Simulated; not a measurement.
Runs of the program on BeNi. Symmetry: Pm-3m, No. 221, cubic system. Conventional cell: a = 2.587 Å, b = 2.587 Å, c = 2.587 Å, α = 90.00°, β = 90.00°, γ = 90.00°. Ni (site symmetry m-3m) is surrounded by 8 Be at 2.24 Å. Be (site symmetry m-3m) has 8 Ni at 2.24 Å as nearest neighbours. The cell comes from a database or a generator and needn't be the stable form of this composition.

```tsv
level	pressure (GPa)	moment (μB)	relaxed volume (Å³/atom)
PBE	0.0	0.00	8.91
LDA	0.0	0.00	8.34
RPBE	0.0	0.00	9.14
PBEsol	0.0	0.00	(a)
BLYP	0.0	0.00	(b)
```

Alike in all rows: task relaxation of cell and atoms; potentials or basis all-electron LAPW, scalar-relativistic; spin collinear, ferromagnetic start; cell relaxed; k mesh 7 × 7 × 7; smearing fermi-dirac 0.05 eV; basis error allowed 0.001 eV/atom.

Problem. Fill in the values left out.

Solution. (a) 8.62; (b) 9.17.

Caveats: the k mesh is thin for a metal, which can move the energy by tens of meV per atom; the starting moments weren't kept.

Timing: 5 timed runs behind this (inputs of 2 atoms) took 9.3 to 15 s of wall time each (median 12 s), on 2 threads of AMD EPYC 7R13 (Zen 3). For example: LDA cell relaxation, 9.3 s; RPBE cell relaxation, 15 s. Each time covers all that its run computed. The hosts were shared, and the program was a development build.
